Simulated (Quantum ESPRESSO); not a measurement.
K:

```
CELL_PARAMETERS angstrom
10.07961 0.00000 0.00000
0.00000 10.07961 0.00000
0.00000 0.00000 4.32460
ATOMIC_POSITIONS crystal
K 0.00000 0.00000 0.00000
```

This isn't the form of K at room conditions, which is bcc.

* Program: Quantum ESPRESSO 7.5
* Task: single point
* Functional: PBE
* Potentials or basis: SSSP 1.3 efficiency PBE
* Cutoff: 816 eV
* Density cutoff: 6531 eV
* k mesh: 3 × 3 × 6
* Occupations: fermi-dirac, width 0.05 eV
* Spin: no spin polarisation

On this cell: pressure 0.0 GPa; band gap on the k mesh none (metal or under the smearing width).

The same run follows on a disturbed copy (cell strained at random at fixed volume):

```
K
1.0
    10.28796    0.03616   -0.03631
     0.03616    9.82719   -0.07010
    -0.01558   -0.03008    4.34617
K
1
Cartesian
  0.0360 0.0029 0.0077
```

What changes?

The energy (extrapolated to zero smearing) moves by +0.9 meV/atom; pressure 0.0 GPa; band gap on the k mesh none (metal or under the smearing width).

Time and hardware: of two timed runs behind this (PBE single point), the shorter needed 96 s of wall time and the longer 2.4 min, on one thread of Intel Xeon Platinum 8488C (Sapphire Rapids). Launch command of the longer: `OMP_NUM_THREADS=1 pw.x -in pw.in > pw.out`. The hosts were shared, so the times are rough.
